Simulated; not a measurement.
Conduction electrons in SrHg (Pm-3m)

```
CELL_PARAMETERS angstrom
3.92203 0.00000 0.00000
0.00000 3.92203 0.00000
0.00000 0.00000 3.92203
ATOMIC_POSITIONS crystal
Sr 0.50000 0.50000 0.50000
Hg 0.00000 0.00000 0.00000
```

The conventional cell has a = 3.922 Å, b = 3.922 Å, c = 3.922 Å, α = 90.00°, β = 90.00°, γ = 90.00°. Sr (atom 1) is surrounded by 8 Hg at 3.40 Å. Hg (atom 2) is surrounded by 8 Sr at 3.40 Å.

Unless marked otherwise, the numbers come from PBEsol, all-electron LAPW, scalar-relativistic. k mesh 10×10×10, fine mesh 16×16×16, Fermi-Dirac smearing of 0.100 eV, basis error target 1 meV/atom. The cell was relaxed by PAW under this functional.

Levels and slopes are solved on a 16×16×16 mesh, and each state is taken as quadratic over its cell.

Task: What is the density of states at the Fermi level, and which bare Sommerfeld coefficient follows?

Result: N(E_F) = 0.628 states/eV/atom (both spins), so γ = (π²/3) k_B² N(E_F) = 1.48 mJ/(mol-atom K²) without electron-phonon or spin-fluctuation enhancement.

Task: What Drude plasma energy and σ/τ do the band velocities give?

Result: (ħω_p,α)² = (e²/ε₀VN_k) Σ_nkσ (∂E/∂k_α)² δ(E − E_F) gives ħω_p = (5.10, 5.10, 5.10) eV along x, y, z, and σ/τ = ε₀ω_p² = 5.32×10²⁰ Ω⁻¹m⁻¹s⁻¹ along x. Weighted by the density of states, the mean Fermi speed is 0.608×10⁶ m/s; the surface has an area of 10.3 Å⁻² for each spin direction.

Task: Which bands cross the Fermi level, and what do they carry?

Result: 

| band | filled part | N (states/eV/cell) | speed (10⁶ m/s) | 5th to 95th percentile | area (Å⁻²) | filling |
| --- | --- | --- | --- | --- | --- | --- |
| 1 | 0.83 | 0.437 | 0.906 | 0.23 to 1.25 | 5.36 | partly filled |
| 2 | 0.16 | 0.787 | 0.422 | 0.15 to 0.61 | 4.49 | partly filled |
| 3 | 0.01 | 0.0309 | 1.15 | 1.06 to 1.21 | 0.481 | nearly empty |

Task: Map the plane k₃ = 1/2 of the mesh: how many bands lie under the Fermi level at each point, counted from the least on the plane?

Result: k₁ runs to the right and k₂ upwards, each from −½ to ½ with 0 in the middle (the axes needn't be at right angles):
```
3322222111222223
2222211111112222
2222111111111222
2221111111111122
2211111111111112
2211111111111112
2111111111111111
0111111111111111
2111111111111111
2211111111111112
2211111111111112
2221111111111122
2222111111111222
2222211111112222
3322222111222223
3322222202222223
```

Task: On PAW files the program sums the optical response inside the mesh cells, interband lines and its own Drude term. Where does ε₁ rise through zero (a sharp plasmon if ε₂ is small there), and how much light is reflected?

Result: 

| Item | Value |
| --- | --- |
| Fine mesh | 16, 16, 16 |
| Window top | 30 eV |
| Line width | 0.2 eV |
| Drude damping | 0.1 eV |
| ε₁ rises through zero at x | 3.82, 6.48, 8.77, 10.46, 24.83 eV |
| ε₂ there x | 2.47, 1.47, 1.25, 0.8, 1.18 |
| Plasma energy (x, y, z) | 5.24, 5.24, 5.24 eV |
| Reflectivity at 1 eV, x-polarised | 0.8107 |
| Reflectivity at 2 eV, x-polarised | 0.6955 |
| Reflectivity at 3 eV, x-polarised | 0.5755 |

The plasma energy here is the program's own sum at the run's smearing; it differs from the value above by up to 3 %, through mesh and smearing.

Task: What does PAW give for the same cell?

Result: N(E_F) = 0.627 states/eV/atom and ħω_p,x = 5.10 eV.

Limits of these numbers: no spin-orbit coupling on heavy atoms; filled d bands lie too high at this level, so their transitions start too early; these sums move with the mesh, by several per cent and more for small sheets; frozen-core PAW files fitted under PBE, their cores solved anew for the functional of the run.

Cost: of two timed runs behind this (PBEsol band structure; inputs of 2 atoms), the shorter needed 3.9 min of wall time and the longer 5.1 min, on one thread of Arm Neoverse V1. Launch command: `dft run input.yaml --threads 1 --pin off --max-ram 3072MiB --backend cpu --events-out ev --progress --plain --runs-dir out`. The hosts were shared with other jobs. The program was a development build.
